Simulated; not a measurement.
**InP: restoring forces**

InP is deformed so: atom 1 (In) moved by (0.017, 0.017, 0.017) Å. What stress and forces result, by LAPW, PAW and all-electron datasets made for the crystal?

The COD entry's cell or inner coordinates are ideal or old and differ from later refinements, so a difference from it is no clean test against experiment.

Program: an electronic-structure code. Level of theory: DFT PBE, scalar-relativistic. These are calculated values, not measurements.

## 1. Starting point

It takes space group F-43m (No. 216, cubic). Conventional cell: a = 5.861 Å, b = 5.861 Å, c = 5.861 Å, α = 90.00°, β = 90.00°, γ = 90.00°. In (site symmetry -43m) is surrounded by 4 P at 2.54 Å. Around P (site symmetry -43m) lie 4 In at 2.54 Å.

Structure file:

```xyz
2
Lattice="0.0000 2.9305 2.9305 2.9305 0.0000 2.9305 2.9305 2.9305 0.0000" Properties=species:S:1:pos:R:3 pbc="T T T"
In    0.0000    0.0000    0.0000
P     4.3957    4.3957    4.3957
```

Atoms are numbered in the order of the input: In1, P2.

## 2. The deformed structure

Space group F-43m before, R3m after.

## 3. LAPW, all electrons

Input file input.yaml:

```yaml
crystal:
  lattice:
    - [0.0, 2.9305, 2.9305]
    - [2.9305, 0.0, 2.9305]
    - [2.9305, 2.9305, 0.0]
  atoms:
    - { symbol: In, position: [0.0029552977, 0.0029552977, 0.0029552977] }
    - { symbol: P, position: [0.75, 0.75, 0.75] }
kpoints:
  mp_grid: { grid: [12, 12, 12] }
scf:
  occupations: { method: fermi_dirac, width: 0.05 }
hamiltonian:
  xc: pbe
  pseudopotentials: { kind: all_electron, lapw: { basis_error: 0.001 } }
output:
  forces: true
  stress: true
  eigenvalues: true
```

Output (excerpt; [...] marks lines left out):

```text
LAPW: plane waves up to 8.054 Å⁻¹, error target 1.0e-3 eV per atom; small_component_spin mean_spin; P in spheres of 1.101 Å, 13 of its electrons in bands, Dirac shells []; In in spheres of 1.427 Å, 21 of its electrons in bands, Dirac shells []
[...]
Pseudopotentials: kind: all_electron
Pseudopotential: In, LAPW, valence charge 21, Koelling and Harmon's equation, gaussian nucleus
Pseudopotential: P, LAPW, valence charge 13, Koelling and Harmon's equation, gaussian nucleus
Functional definition: PBE
[...]
Crystal: 2 atoms, lattice volume = 50.333 Å³
Basis set: ecut = 247.152372455852 eV, 459 PW (Γ), exchange–correlation at level 2
Bands: 21, of which v1, the nominal top of the filled ones, is band 17 counted from 1 (16 counted from 0)
Symmetry: 6 space group operations
Space group: R3m (ITA 160), of the structure as read, at distance tolerance 3.7e-5 Å
k-points: 189 of 1728 (time reversal used)
[...]
SCF iter   1: F=—  HF=-169355.818454 eV  |F-HF|=—  |Δ(HF+E_count)|=         —  Δρ=3.66e-2  dr2=1.26e0  ethr=3.71e-3  ⟨swp⟩=2.0  Hψ=27062  notcnv=0
[...]
the basis was enlarged: its passes take 352.7 KiB over the memory plan, 1 of 1 planned eigensolver slots
[...]
SCF iter   7: F=-169355.403459 eV  HF=-169355.403459 eV  |F-HF|=9.11e-9  |Δ(HF+E_count)|=   1.76e-6  Δρ=3.91e-6  dr2=1.03e-8  ethr=1.98e-9  ⟨swp⟩=3.0  Hψ=11720  notcnv=0
[...]
SCF converged after 7 iterations
Free energy (F): -169355.403459 eV
[...]
E sigma→0 (E₀):  -169355.403458 eV
Entropy (-TS):   -0.000003 eV (-0.001 meV/atom)
Fermi energy:    9.513973 eV
[...]
--- Forces (eV/Å), atoms counted from 1 ---
  atom   1  In    -0.13521847    -0.13521847    -0.13521847
  atom   2  P      0.13522402     0.13522402     0.13522402
[...]
--- Stress (GPa, compression-positive) ---
        3.367707      -0.464220      -0.464220
       -0.464220       3.367707      -0.464220
       -0.464220      -0.464220       3.367707
  P = ⅓ Tr σ = 3.3677 GPa (33.677 kbar)
--- Band table (eV; the first three rows and the last of 189) ---
  k-point 0: bands = ["-158.5249", "-109.0022", "-109.0022", "-108.9990", "-105.8634", "-64.3523", "-64.3494", "-64.3494", "-5.0969", "-5.0969", "-5.0849", "-4.9403", "-4.9403", "-2.4183", "9.0653", "9.0653", "9.1588", "9.8119", "13.1562", "13.2096", "13.2096"]
[...]
```

Wall time 35 s (1 thread, shared host).

Read from it: pressure 3.37 GPa; gap on the k mesh 0.65 eV; largest force 0.234 eV/Å.

## 4. PAW with frozen cores

Changes to input.yaml since step 3:

```diff
@@ -14,3 +14,3 @@
   xc: pbe
-  pseudopotentials: { kind: all_electron, lapw: { basis_error: 0.001 } }
+  pseudopotentials: { kind: paw }
 output:
@@ -19 +19,2 @@
   eigenvalues: true
+  efg: { contact_densities: true }
```

Output (excerpt; [...] marks lines left out):

```text
In: output.efg is read without spin–orbit coupling, which moves field gradients at and beside such atoms by some per cent and up to a factor of two; PAW files take it under magnetization.noncollinear and magnetization.spin_orbit
[...]
Pseudopotentials: kind: paw
Pseudopotential: In, paw, valence charge 13, recommended cutoff 420 eV (normal)
Pseudopotential: P, paw, valence charge 5, recommended cutoff 420 eV (normal)
[... 1 set-up line as earlier in the session ...]
[...]
Crystal: 2 atoms, lattice volume = 50.333 Å³
Basis set: ecut = 420 eV, 941 PW (Γ), exchange–correlation on 60×60×60 points (8 copies of the dense FFT grid, shifted against one another)
Bands: 13, of which v1, the nominal top of the filled ones, is band 9 counted from 1 (8 counted from 0)
[... 2 set-up lines as earlier in the session ...]
[...]
Fermi energy:    7.412394 eV
[...]
--- Forces (eV/Å), atoms counted from 1 ---
  atom   1  In    -0.13538732    -0.13538732    -0.13538732
  atom   2  P      0.13539098     0.13539098     0.13539098
[...]
--- Stress (GPa, compression-positive) ---
        3.366895      -0.465125      -0.465125
       -0.465125       3.366895      -0.465125
       -0.465125      -0.465125       3.366895
  P = ⅓ Tr σ = 3.3669 GPa (33.669 kbar)
--- PAW observables at the nuclei: V_zz in 10²¹ V/m², potentials from the cell's mean, atoms counted from 1 ---
  atom   1  In V_zz =    +1.840169   η = 0.0000   by run symmetry: allowed
            electrostatic potential = -7936.533227 V   contact ρ = 1133002.553095 e/Å³
  atom   2  P  V_zz =    -0.182176   η = 0.0000   by run symmetry: allowed
            electrostatic potential = -1495.263004 V   contact ρ = 16020.429398 e/Å³
--- Band table (eV; the first three rows and the last of 189) ---
  k-point 0: bands = ["-7.1957", "-7.1957", "-7.1839", "-7.0390", "-7.0390", "-4.5213", "6.9629", "6.9629", "7.0564", "7.7111", "11.0511", "11.1046", "11.1046"]
[...]
```

Run time: 8.1 s. Hardware: 1 thread, shared host.

Read from it: pressure 3.37 GPa; gap on the k mesh 0.65 eV; largest force 0.235 eV/Å; Vzz In1 1.84 (η = 0.00), P2 -0.18 (η = 0.00) (10²¹ V/m²).

## 5. Datasets made for this crystal

Changes to input.yaml since step 4:

```diff
@@ -14,3 +14,3 @@
   xc: pbe
-  pseudopotentials: { kind: paw }
+  pseudopotentials: { kind: all_electron, datasets: crystal }
 output:
```

Output (excerpt; [...] marks lines left out):

```text
[...]
In: output.efg is read without spin–orbit coupling, which moves field gradients at and beside such atoms by some per cent and up to a factor of two; PAW files take it under magnetization.noncollinear and magnetization.spin_orbit
[...]
[... 1 set-up line as earlier in the session ...]
Pseudopotential: In, paw, valence charge 21, recommended cutoff 240 eV (normal), Koelling and Harmon's equation, gaussian nucleus
Pseudopotential: P, paw, valence charge 5, recommended cutoff 240 eV (normal), Koelling and Harmon's equation, gaussian nucleus
[... 1 set-up line as earlier in the session ...]
[...]
Crystal: 2 atoms, lattice volume = 50.333 Å³
Basis set: ecut = 240 eV, 411 PW (Γ), exchange–correlation on 48×48×48 points (8 copies of the dense FFT grid, shifted against one another)
Bands: 13, of which v1, the nominal top of the filled ones, is band 9 counted from 1 (8 counted from 0)
[... 1 set-up line as earlier in the session ...]
[...]
  atom   1  In    -0.13517310    -0.13517310    -0.13517310
  atom   2  P      0.13521508     0.13521508     0.13521508
[...]
--- Stress (GPa, compression-positive) ---
        3.364573      -0.464143      -0.464143
       -0.464143       3.364573      -0.464143
       -0.464143      -0.464143       3.364573
  P = ⅓ Tr σ = 3.3646 GPa (33.646 kbar)
  It holds what live shells' own plane waves past their cutoff add
--- PAW observables at the nuclei: V_zz in 10²¹ V/m², potentials from the cell's mean, atoms counted from 1 ---
  atom   1  In V_zz =    +1.829518   η = 0.0000   by run symmetry: allowed
            electrostatic potential = -7936.407372 V   contact ρ = 1132943.633819 e/Å³
  atom   2  P  V_zz =    -0.180323   η = 0.0000   by run symmetry: allowed
            electrostatic potential = -1495.078312 V   contact ρ = 16033.388570 e/Å³
--- Band table (eV; the first three rows and the last of 189) ---
  k-point 0: bands = ["-5.0968", "-5.0968", "-5.0848", "-4.9403", "-4.9403", "-2.4182", "9.0654", "9.0654", "9.1589", "9.8120", "13.1562"]
[...]
```

Run time: 21 s. Hardware: 1 thread, shared host.

This run gives: pressure 3.36 GPa; gap on the k mesh 0.65 eV; largest force 0.234 eV/Å; Vzz In1 1.83 (η = 0.00), P2 -0.18 (η = 0.00) (10²¹ V/m²).

## 6. Stress and forces compared

Stress (GPa, compression positive):

```
          method    xx    yy    zz     yz     xz     xy
            LAPW  3.37  3.37  3.37  -0.46  -0.46  -0.46
             PAW  3.37  3.37  3.37  -0.47  -0.47  -0.47
crystal datasets  3.36  3.36  3.36  -0.46  -0.46  -0.46
```

Forces (eV/Å):

```
atom  LAPW x  LAPW y  LAPW z   PAW x   PAW y   PAW z  crystal datasets x  crystal datasets y  crystal datasets z
 In1  -0.135  -0.135  -0.135  -0.135  -0.135  -0.135              -0.135              -0.135              -0.135
  P2   0.135   0.135   0.135   0.135   0.135   0.135               0.135               0.135               0.135
```

| method | pressure (GPa) | gap on the k mesh (eV) | largest force (eV/Å) | Vzz In1 (10²¹ V/m²) | Vzz P2 (10²¹ V/m²) | SCF cycles, all passes | time |
| --- | --- | --- | --- | --- | --- | --- | --- |
| LAPW | 3.37 | 0.65 | 0.234 | – | – | 7 | 35 s |
| PAW | 3.37 | 0.65 | 0.235 | 1.84 | -0.18 | 6 | 8.1 s |
| crystal datasets | 3.36 | 0.65 | 0.234 | 1.83 | -0.18 | 8 | 21 s |

## 7. Outcome

```
                                 quantity                                           value
                                 pressure  LAPW 3.37, PAW 3.37, crystal datasets 3.36 GPa
largest shear or deviatoric stress (LAPW)                                        0.46 GPa
              force on In1 along the move                                     -0.234 eV/Å
```

The force on In1 points against the move, a stiffness of 7.81 eV/Å² with all periodic images moving together. No run of the undeformed cell stands beside it, so the pressure holds what the given cell had before the change. PAW: stress within 0.01 GPa of LAPW, forces within 1 meV/Å. Crystal datasets: stress within 0.01 GPa of LAPW, forces within 1 meV/Å.
